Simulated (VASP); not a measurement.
The system is PbAu2.

```xyz
6
Lattice="0.0000 3.9635 3.9635 3.9635 0.0000 3.9635 3.9635 3.9635 0.0000" Properties=species:S:1:pos:R:3 pbc="T T T"
Pb    5.9452    5.9452    5.9452
Pb    3.9635    3.9635    3.9635
Au    2.9726    0.9909    2.9726
Au    2.9726    2.9726    0.9909
Au    0.9909    2.9726    2.9726
Au    0.9909    0.9909    0.9909
```

| Quantity | Value |
| --- | --- |
| Program | VASP 6.6.1 |
| Task | relaxation of cell and atoms |
| Functional | optPBE-vdW |
| Potentials or basis | VASP PAW PBE potentials, release 64 (Pb_d, Au) |
| Cutoff | 600 eV |
| k mesh | 6 × 6 × 6 |
| Occupations | fermi-dirac, width 0.05 eV |
| Spin | no spin polarisation |

At the start: pressure 8.9 GPa; volume 20.75 Å³/atom.

Question: How do energy, volume and symmetry change on relaxing?

Answer: Over 3 steps the energy falls by 47.0 meV/atom and the volume is 22.63 Å³/atom (+9.0 %); space group Fd-3m (No. 227, to 0.05 Å).

Step by step:
| step | energy change (eV) | largest force (eV/Å) | pressure (GPa) | volume (Å³) |
| --- | --- | --- | --- | --- |
| 1 | 0.0000 | 0.0000 | 8.89 | 124.53 |
| 2 | -0.0955 | 0.0000 | -5.09 | 146.47 |
| 3 | -0.2823 | 0.0000 | -0.05 | 135.77 |

Final structure:
```
CELL_PARAMETERS angstrom
0.00000 4.07931 4.07931
4.07931 0.00000 4.07931
4.07931 4.07931 0.00000
ATOMIC_POSITIONS crystal
Pb 0.75000 0.75000 0.75000
Pb 0.50000 0.50000 0.50000
Au 0.12500 0.62500 0.12500
Au 0.12500 0.12500 0.62500
Au 0.62500 0.12500 0.12500
Au 0.12500 0.12500 0.12500
```

Caveat: the PAW data sets were made with another functional, which shifts forces and pressure a little.

Run time: the optPBE-vdW cell relaxation behind this (6 atoms in its input) needed 13 min of wall time on one MPI rank of Intel Xeon Platinum 8488C (Sapphire Rapids). Command: `mpirun -np 1 vasp_std > vasp.out`. The host was shared with other jobs, which can slow a run.
